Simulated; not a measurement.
Space group R-3:H (No. 148). a = 12.470 Å, b = 12.470 Å, c = 7.103 Å, α = 90.00°, β = 90.00°, γ = 120.00°
```
atom site symmetry x y z
  Si   18f         1  0.5845  0.6851  0.6309
   O   18f         1  0.9620  0.6068  0.5732
   O   18f         1  0.7727  0.8674  0.0637
```

Equation of state of this SiO₂ structure (not necessarily the ground state), with shape and atoms relaxed at each volume where symmetry leaves them free. Computed with DFT LDA, scalar-relativistic, plane waves, PAW.

Plane waves to 420 eV, a k mesh through Γ of 6×6×6 on the computed 18-atom cell and Gaussian smearing (0.02 eV); no spin polarisation.

| V (Å³/atom) | E − E(largest V) (meV/atom) | P (GPa) | gap on mesh (eV) |
| --- | --- | --- | --- |
| 15.588 | 1.52 | 0.77 | 5.80 |
| 16.120 | -0.48 | 0.55 | 5.75 |
| 16.651 | -1.84 | 0.35 | 5.72 |
| 17.183 | -2.56 | 0.15 | 5.69 |
| 17.714 | -2.73 | -0.03 | 5.67 |
| 18.245 | -2.39 | -0.22 | 5.65 |
| 18.777 | -1.63 | -0.34 | 5.63 |
| 19.485 | 0.00 | -0.47 | 5.55 |

Problem. Fit a third-order Birch–Murnaghan equation to E(V).

Solution. V0 = 17.62 Å³/atom, B0 = 5 GPa, B0' = 2.7.

The gaps are read on the mesh, which can miss the band edges, so they can be too wide.

This form isn't the usual stable structure of the compound.

Cost: 8 runs of about 25 core-minutes in all, on Intel Xeon 6975P-C (Granite Rapids) (shared hosts).